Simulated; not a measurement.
**TiNb: the effect of target pressure**

Crystal: TiNb.

```
CELL_PARAMETERS angstrom
1.64100 -2.31805 0.00000
1.64100 2.31805 0.00000
0.00000 0.00000 4.64595
ATOMIC_POSITIONS crystal
Nb 0.00000 0.00000 0.00000
Ti 0.50000 0.50000 0.50000
```

The cell comes from a database or a generator and needn't be the stable form of this composition.

Alike in all runs:

| Property | Result |
| --- | --- |
| Program | unnamed code |
| Task | relaxation of cell and atoms |
| Functional | PBEsol |
| Potentials or basis | built-in PAW |
| Cutoff | 420 eV (not typed: the program's choice for these potentials) |
| k mesh | 10 × 10 × 6 |
| Occupations | fermi-dirac, width 0.05 eV |
| Spin | no spin polarisation |

Each run relaxes the cell or the atoms first.

```csv
target pressure,relaxed volume (Å³/atom)
0 GPa,16.92
2 GPa,?
5 GPa,16.38
10 GPa,15.91
20 GPa,15.12
30 GPa,14.47
```

Question: What does the run with target pressure 2 GPa give?

Answer: Relaxed volume 16.69 Å³/atom.

Worked out: In Murnaghan's law V^(-B') rises as a straight line in P. The other rows fit best with B' = 3.3, V0 = 16.92 Å³/atom and B0 = 147 GPa, which gives 16.70 Å³/atom at 2 GPa, against the run's 16.69.

Caveats: the plane-wave basis is chosen anew once the cell has moved, so the energies of steps on either side of that aren't comparable; the PAW data sets come from PBE, with cores solved anew for the run's functional, which leaves a small shift of forces and pressure; the volume moved by over 15 % (some runs).

Run times: 6 timed runs behind this (PBEsol cell relaxation; inputs of 2 atoms) took 33 to 48 s of wall time each (median 41 s), on 2 threads of AMD EPYC (Zen 3). Launch command: `dft run input.yaml --threads 2 --pin off --max-ram 5632MiB --backend cpu --events-out ev --progress --plain --runs-dir out`. The hosts were shared with other jobs. The program was a development build.
